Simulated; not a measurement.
The system is AlP.

```
CELL_PARAMETERS angstrom
3.86348 0.00000 0.00000
-1.93174 3.34587 0.00000
0.00000 0.00000 6.34144
ATOMIC_POSITIONS crystal
P 0.66667 0.33333 0.87493
P 0.33333 0.66667 0.37493
Al 0.66667 0.33333 0.50007
Al 0.33333 0.66667 0.00007
```

Measurements of this composition are mostly on another form, of space group No. 216.

Base run:

| Quantity | Value |
| --- | --- |
| Program | unnamed code |
| Functional | PBEsol |
| Potentials or basis | built-in PAW |
| Cutoff | 420 eV (not typed: the program's choice for these potentials) |
| k mesh | 8 × 8 × 4 |
| Occupations | fermi-dirac, width 0.05 eV |
| Spin | no spin polarisation |

Its results: band gap on the k mesh 1.83 eV, indirect (least direct gap 2.32 eV); pressure -0.1 GPa.

Problem. The run is repeated on the same cell with these changes: functional from PBEsol to LDA. What comes out?

Solution. Band gap on the k mesh 1.80 eV, indirect (least direct gap 2.26 eV); pressure -1.9 GPa.

LDA binds more tightly than PBEsol, so the same cell stands under less pressure.

Caveats: the PAW data sets come from PBE, with cores solved anew for the run's functional, which leaves a small shift of forces and pressure.

Wall times with 4 atoms in the input: PBEsol band structure, 7.4 s; LDA band structure, 11 s. They ran on one thread of Intel Xeon at 2.3 GHz. Launch command: `dft run input.yaml --threads 1 --pin off --max-ram 3584MiB --backend cpu --events-out ev --progress --plain --runs-dir out`. This isn't a like-for-like benchmark. The hosts were shared, and the program was a development build.
